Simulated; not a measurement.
# CsCrBr₃, several self-consistent solutions

```
Cs Cr Br
1.0
     7.58800    0.00000    0.00000
    -3.79400    6.57140    0.00000
     0.00000    0.00000    6.50600
Cs Cr Br
2 2 6
Direct
  0.33333 0.66667 0.75000
  0.66667 0.33333 0.25000
  0.00000 0.00000 0.99540
  0.00000 0.00000 0.49540
  0.16140 0.83860 0.27150
  0.32280 0.16140 0.77150
  0.16140 0.32280 0.27150
  0.83860 0.16140 0.77150
  0.67720 0.83860 0.27150
  0.83860 0.67720 0.77150
```

Method: r2SCAN, PAW datasets, plane waves to 500 eV, 4×4×4 Γ-centred mesh, fermi-dirac occupations of width 0.050 eV. The atoms are fixed and numbered as listed; spin is collinear, without spin-orbit coupling.

Different starts of the self-consistent cycle ended in different solutions. Their moments in μB:

```json
{"state": "A", "Cr3": "3.59", "Cr4": "3.59", "other atoms together": "-0.05", "size of the net moment a cell": "8.00"}
{"state": "B", "Cr3": "0.00", "Cr4": "0.00", "other atoms together": "0.00", "size of the net moment a cell": "0.00"}
{"state": "C", "Cr3": "3.53", "Cr4": "-3.53", "other atoms together": "0.00", "size of the net moment a cell": "0.00"}
```

Site moments are taken in small spheres that don't touch (radius about 0.4 of the atom's shortest bond), so those of the magnetic atoms read low, and they needn't add up to the net moment. State B was run without spin polarisation.

Q: Rank the states by energy at zero smearing.

A: State C (antiparallel, compensated) comes first by a margin too small to trust; A (parallel moments) lies 2.5 meV above it, B (without moments) lies 528 meV above it, all counted an atom of the cell. The two lowest differ by only 12.3 meV for each atom with a column above, which mesh or functional could overturn.

Q: Which states have a gap on the mesh, and what pressure does each exert on this cell?

A: A: no gap, 0.0 GPa; B: no gap, -3.2 GPa; C: gap 0.25 eV, 0.1 GPa (positive in compression). Moments take up room: without them the pressure is lower, so that state wants a smaller cell.

Q: What does magnetism gain here?

A: 528 meV an atom of the cell, or 2642 meV for each Cr atom, against state B, which has none. A run without spin would miss this and give wrong energies and forces. That state isn't the paramagnet, which keeps its moments, so this is no ordering energy.

The cell is that of a Crystallography Open Database entry, unchanged.

Caveats: only orders that fit this cell and collinear spins were tried, so the true order may need a larger cell or canted moments; atoms and cell are not relaxed, and each state would relax in its own way; the k mesh is coarse, so differences of a few meV are uncertain where a state is a metal; one start a pattern, so a lower state of the same pattern may exist; the atoms stand off equilibrium, with forces up to 0.7 eV/Å.
